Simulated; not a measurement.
GaGeTe: relaxation of cell and atoms with revPBE

Crystal: GaGeTe.

```
Te Ge Ga
1.0
     2.03608    1.17553   12.00491
    -2.03608    1.17553   12.00491
     0.00000   -2.35107   12.00491
Te Ge Ga
2 2 2
Direct
  0.88637 0.88637 0.88637
  0.11363 0.11363 0.11363
  0.67776 0.67776 0.67776
  0.32224 0.32224 0.32224
  0.74541 0.74541 0.74541
  0.25459 0.25459 0.25459
```

The cell is a database's computed one.

```json
{
 "Program": "unnamed code",
 "Task": "relaxation of cell and atoms",
 "Functional": "revPBE",
 "Potentials or basis": "built-in PAW",
 "Cutoff": "420 eV (not typed: the program's choice for these potentials)",
 "k mesh": "8 × 8 × 8",
 "Occupations": "fermi-dirac, width 0.05 eV",
 "Spin": "no spin polarisation"
}
```

The relaxed volume is 35.62 Å³/atom and the relaxed cell is a = 14.488 Å, b = 14.488 Å, c = 14.488 Å, α = 16.49°, β = 16.49°, γ = 16.49°. The space group after relaxing (to 0.05 Å) is R-3m (No. 166) and the energy gained by relaxing is 24.9 meV/atom. The ionic steps are 13, the pressure after relaxing is 0.0 GPa and the largest force after relaxing is 0.005 eV/Å. The band gap on the k mesh is 0.61 eV.

Forces in eV/Å, atoms in the order of the input:
```
Te   0.000  0.000  0.003
Te   0.000  0.000 -0.003
Ge   0.000  0.000  0.000
Ge   0.000  0.000  0.000
Ga   0.000  0.000  0.005
Ga   0.000  0.000 -0.005
```

The path:
| step | energy change (eV) | largest force (eV/Å) | volume (Å³) |
| --- | --- | --- | --- |
| 1 | 0.0000 | 0.2719 | 172.40 |
| 2 | -0.0930 | 0.3450 | 188.03 |
| 3 | -0.1130 | 0.1138 | 191.46 |
| 4 | -0.1241 | 0.0494 | 192.36 |
| 5 | -0.1302 | 0.0366 | 196.69 |
| 6 | -0.1305 | 0.0062 | 198.91 |
| 7 | -0.1306 | 0.0021 | 198.54 |
| 8 | -0.1406 | 0.0043 | 198.54 |
| 9 | -0.1438 | 0.0145 | 202.39 |
| 10 | -0.1463 | 0.0300 | 210.60 |
| 11 | -0.1464 | 0.0032 | 212.04 |
| 12 | -0.1460 | 0.0063 | 213.69 |
| 13 | -0.1493 | 0.0053 | 213.69 |

Final structure:
```yaml
crystal:
  lattice:
    - [2.07782, 1.19963, 14.28828]
    - [-2.07782, 1.19963, 14.28828]
    - [0.00000, -2.39926, 14.28828]
  atoms:
    - { symbol: Te, position: [0.90277, 0.90277, 0.90277] }
    - { symbol: Te, position: [0.09723, 0.09723, 0.09723] }
    - { symbol: Ge, position: [0.67612, 0.67612, 0.67612] }
    - { symbol: Ge, position: [0.32388, 0.32388, 0.32388] }
    - { symbol: Ga, position: [0.73419, 0.73419, 0.73419] }
    - { symbol: Ga, position: [0.26581, 0.26581, 0.26581] }
```

Run time: 120 s on 2 threads of Intel(R) Xeon(R) 6975P-C (Granite Rapids), with other jobs on the host, peak memory 0.9 GiB.

Caveat: the volume moved by over 15 %; the plane-wave basis is chosen anew once the cell has moved, so the energies of steps on either side of that aren't comparable; spin-orbit coupling is left out, which moves the levels of the heavy elements; the PAW data sets come from PBE, with cores solved anew for the run's functional, which leaves a small shift of forces and pressure. A k mesh can miss the band edges.
